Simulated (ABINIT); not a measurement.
# TaC in ABINIT: the effect of potentials

The system is TaC.

```xyz
2
Lattice="0.0000 2.2230 2.2230 2.2230 0.0000 2.2230 2.2230 2.2230 0.0000" Properties=species:S:1:pos:R:3 pbc="T T T"
Ta    0.0000    0.0000    0.0000
C     2.2230    2.2230    2.2230
```

Alike in all runs:

| Item | Value |
| --- | --- |
| Program | ABINIT 10.8.3 (patched build) |
| Task | band structure |
| Functional | r2SCAN |
| k mesh | 10 × 10 × 10 |
| Occupations | fermi-dirac, width 0.05 eV |
| Spin | no spin polarisation |

```tsv
potentials	cutoff	pressure (GPa)
Unnamed-code PAW PBE default generated set, frozen core	490 eV	3.2
JTH PAW PBE v2.0	626 eV	4.9
unnamed-code NC r2SCAN	1469 eV	4.4
SG15 NC PBE v1.2	1306 eV	?
PseudoDojo NC SR PBE v0.4.1 standard	1333 eV	2.8
```

What does the run with potentials SG15 NC PBE v1.2 give?

Pressure -6.6 GPa.

Caveats: the PAW data sets were made with another functional, which shifts forces and pressure a little (some runs); the potentials were made for another functional, which shifts forces and pressure (some runs); the atomic spheres overlap (some runs); a meta-GGA on potentials with a model core is unreliable (some runs).

The runs don't all hold the same shells in valence.

Cost: 5 timed runs behind this (r2SCAN band structure; inputs of 2 atoms) needed 47 s to 6.1 min of wall time each (median 2.5 min), on 4 MPI ranks of Arm Neoverse V1. Launch command: `mpirun --bind-to none -np 4 abinit run.abi > log 2>&1`. The hosts were shared, so the times are rough.
